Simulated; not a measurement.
Crystal: HgS.

```
Hg S
1.0
     0.00000    2.92585    2.92585
     2.92585    0.00000    2.92585
     2.92585    2.92585    0.00000
Hg S
1 1
Direct
  0.00000 0.00000 0.00000
  0.75000 0.75000 0.75000
```

Measurements of this composition are mostly on another form, of space group No. 152.

| Quantity | Value |
| --- | --- |
| Program | unnamed code |
| Task | relaxation of cell and atoms |
| Functional | HSE06 |
| Potentials or basis | built-in PAW |
| Cutoff | 420 eV (not typed: the program's choice for these potentials) |
| k mesh | 4 × 4 × 4 |
| Occupations | fermi-dirac, width 0.05 eV |
| Spin | no spin polarisation |

At the start: volume 25.05 Å³/atom.

Where does the relaxation end?

It ends after 4 steps and the volume is 26.05 Å³/atom (+4.0 %); space group F-43m (No. 216, to 0.05 Å).

The path:
| step | energy change (eV) | largest force (eV/Å) | volume (Å³) |
| --- | --- | --- | --- |
| 1 | 0.0000 | 0.0000 | 50.09 |
| 2 | -0.0143 | 0.0000 | 52.22 |
| 3 | -0.0144 | 0.0000 | 52.10 |
| 4 | -0.0151 | 0.0000 | 52.10 |

Final structure:
```
CELL_PARAMETERS angstrom
0.00000 2.96438 2.96438
2.96438 0.00000 2.96438
2.96438 2.96438 0.00000
ATOMIC_POSITIONS crystal
Hg 0.00000 0.00000 0.00000
S 0.75000 0.75000 0.75000
```

Caveat: the k mesh is coarse (spacing up to 0.46 Å⁻¹), so the values aren't converged, least of all with exact exchange; the plane-wave basis is chosen anew once the cell has moved, so the energies of steps on either side of that aren't comparable; the PAW data sets come from PBE, with cores solved anew for the run's functional, which leaves a small shift of forces and pressure.

The HSE06 cell relaxation behind this (2 atoms in its input) took 2.5 min of wall time on 2 threads of Intel Xeon at 2.5 GHz (Skylake/Cascade Lake), with a peak memory of 0.71 GiB. Launch command: `dft run input.yaml --threads 2 --pin off --max-ram 5632MiB --backend cpu --events-out ev --progress --plain --runs-dir out`. The host was shared, so the time is rough. The program was a development build.
